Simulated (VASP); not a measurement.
Input of a VASP 6.6.1 run:

The input POSCAR:

```
Bi2Te3
1.0
    4.3142753172     -0.0000000000      0.0000000000
   -2.1571376586      3.7362720227      0.0000000000
    0.0000000000      0.0000000000     25.5530903300
  Te              Bi
     3     2
Direct
     0.0000000000000000    0.0000000000000000    0.3539625589047465
     0.6666666699999979    0.3333333300000021    0.5000000000000000
     0.3333333300000021    0.6666666699999979    0.6460374410952536
     0.3333333300000021    0.6666666699999979    0.4209634243678766
     0.0000000000000000    0.0000000000000000    0.5790365756321235
```

File INCAR.step1:

```
PREC     = Accurate       # precision mode
ENCUT    = 600            # plane-wave cutoff, eV
EDIFF    = 1E-8           # SCF threshold, eV
ISMEAR   = 0              # smearing method
SIGMA    = 0.03           # smearing width, eV
LREAL    = False          # projectors in reciprocal space
LASPH    = True           # aspherical terms in the spheres
NELM     = 80             # most SCF steps
ALGO     = Fast           # electronic algorithm
ISIF     = 2              # what is computed and relaxed
LWAVE    = False          # write WAVECAR
LCHARG   = False          # write CHGCAR
LATTICE_CONSTRAINTS= .TRUE. .TRUE. .FALSE.
KPAR     = 2            
IBRION   = 2              # ionic algorithm
NSW      = 40             # ionic steps
EDIFFG   = -0.002         # ionic threshold
```

File INCAR.step2:

```
PREC     = Accurate       # precision mode
ENCUT    = 600            # plane-wave cutoff, eV
EDIFF    = 1E-8           # SCF threshold, eV
ISMEAR   = 0              # smearing method
SIGMA    = 0.03           # smearing width, eV
LREAL    = False          # projectors in reciprocal space
LASPH    = True           # aspherical terms in the spheres
NELM     = 80             # most SCF steps
ALGO     = Fast           # electronic algorithm
ISIF     = 2              # what is computed and relaxed
LWAVE    = False          # write WAVECAR
LCHARG   = False          # write CHGCAR
LATTICE_CONSTRAINTS= .TRUE. .TRUE. .FALSE.
KPAR     = 2            
IBRION   = 6              # ionic algorithm
NFREE    = 2            
POTIM    = 0.015          # step
NSW      = 1              # ionic steps
```

Contents of KPOINTS:

```
Automatic mesh
0
Gamma
  9 9 1
```

Potentials or basis: VASP PAW LDA potentials, release 64 (Te, Bi_d).

Run with:

```bash
$ cat potpaw_LDA.64/Te/POTCAR potpaw_LDA.64/Bi_d/POTCAR > POTCAR
$ cp INCAR.step1 INCAR
$ mpirun -np 2 vasp_std > vasp.out
$ cp CONTCAR POSCAR
$ cp INCAR.step2 INCAR
$ mpirun -np 2 vasp_std > vasp.out
```

(1) What does it give for the highest phonon frequency at Γ, LO-TO splitting left out?

## Answers

(1) 150 cm⁻¹.

Timing: the LDA phonon run behind this took 37 min (wall time) on 2 MPI ranks of Intel Xeon Platinum 8375C (Ice Lake). The host was shared with other jobs, which can slow a run.
